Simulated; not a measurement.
Runs of the program on Ti2Pd. Symmetry: I4/mmm, No. 139, tetragonal system. The conventional cell has a = 3.090 Å, b = 3.090 Å, c = 10.054 Å, α = 90.00°, β = 90.00°, γ = 90.00°. Pd (site symmetry 4/mmm) is surrounded by 8 Ti at 2.71 Å and 4 Pd at 3.09 Å. Around Ti (site symmetry 4mm) lie 4 Pd at 2.71 Å and 8 Ti at 2.84 to 3.09 Å.

| task | level | cutoff (eV) | points for each segment of the path | gap on the mesh (eV) | pressure (GPa) | largest force (eV/Å) |
| --- | --- | --- | --- | --- | --- | --- |
| band structure | HSEsol | 420 | 4 | none | -5.0 | 0.75 |
| single point | PBEsol0 | 420 | - | none | -5.2 | 0.74 |
| single point | B3LYP | 420 | - | none | 3.7 | 1.02 |
| single point | r2SCANh | 500 | - | none | -0.9 | (a) |
| single point | r2SCAN0 | 500 | - | none | -2.3 | 0.74 |
| single point | PBE0 | 420 | - | none | -0.9 | 0.82 |
| single point | HF | 420 | - | none | 8.2 | 1.61 |
| band structure | HSE06 | 420 | 4 | none | -0.8 | 0.82 |
| band structure | HSE03 | 420 | 4 | none | -0.4 | (b) |

Alike in all rows: potentials or basis built-in PAW; no spin polarisation; cell as given; k mesh 6 × 6 × 6; smearing fermi-dirac 0.05 eV; the mesh is coarse, so values aren't converged.

**Question.** Estimate the missing entries.

**Answer.** (a) 0.68; (b) 0.77.

Caveats: all runs use coarse meshes; the PAW data sets come from PBE, with cores solved anew for the run's functional, which leaves a small shift of forces and pressure; the thresholds are loose for stress; forces of over 1 eV/Å show positions far from the minimum, so gaps and moduli don't describe the material at rest (some runs).

A k mesh can miss the band edges, and the runs leave out spin-orbit coupling on Pd.

A gap of «none» marks a metal or a gap under the smearing width.

Run times: 9 timed runs behind this (inputs of 3 atoms) took 31 s to 3.9 min of wall time each (median 69 s), on one NVIDIA H100 GPU, with 2 threads of AMD EPYC 7R13 (Zen 3). Among them: r2SCANh single point, 31 s; PBE0 single point, 56 s; B3LYP single point, 69 s; HSEsol band structure, 99 s; HSE03 band structure, 2.1 min; HF single point, 3.9 min. The times give a sense of scale, and aren't a controlled comparison. The hosts were shared, so the times are rough. The program was a development build.
